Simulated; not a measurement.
Li3Hg: how the energy converges with the cutoff

Li3Hg, Fm-3m, a = 6.561 Å. The structure is a COD entry; whether it is the stable form wasn't checked. The program: PBE, PAW, cutoff varied, Γ-centred 12×12×12 mesh on 4 atoms, Gaussian smearing 0.10 eV; no spin polarisation. Single points at one geometry, the cutoff alone changed; ΔE is the energy at zero smearing over the run at 600 eV (runs within 0.3 meV/atom of it are left out). The runs up to 350 eV lie under the cutoff recommended for these PAW datasets.

```tsv
cutoff (eV)	ΔE (meV/atom)
200	2835.74
250	386.76
300	36.20
350	2.19
420	?
```

Q: Assume ΔE falls exponentially with the cutoff, fit y = ln ΔE against x, the cutoff in eV, to the other rows, and predict the missing value.

A: y = 7.950, 5.958, 3.589, 0.784. Means x = 275.0, y = 4.5702; Σ(Δx)² = 12500, ΣΔxΔy = -596.7; the slope is their ratio. y = 17.70 − 0.04773 x, a factor of ten per 48 eV. At 420 eV this gives ΔE = 0.10 meV/atom. The run gave 0.64, a ratio of 0.16. Between neighbouring rows the decay runs from a factor of ten per 41 eV to one per 131 eV, so one exponential is only a rough guide. The fast fall gives way to a slow tail, so a fit to low cutoffs promises convergence too early.

Time and hardware: 7 of the runs behind this (PBE single point; inputs of 4 atoms) took 1.3 to 3.5 s of wall time each (median 1.8 s), on 2 threads (processor not recorded). The program was a development build.
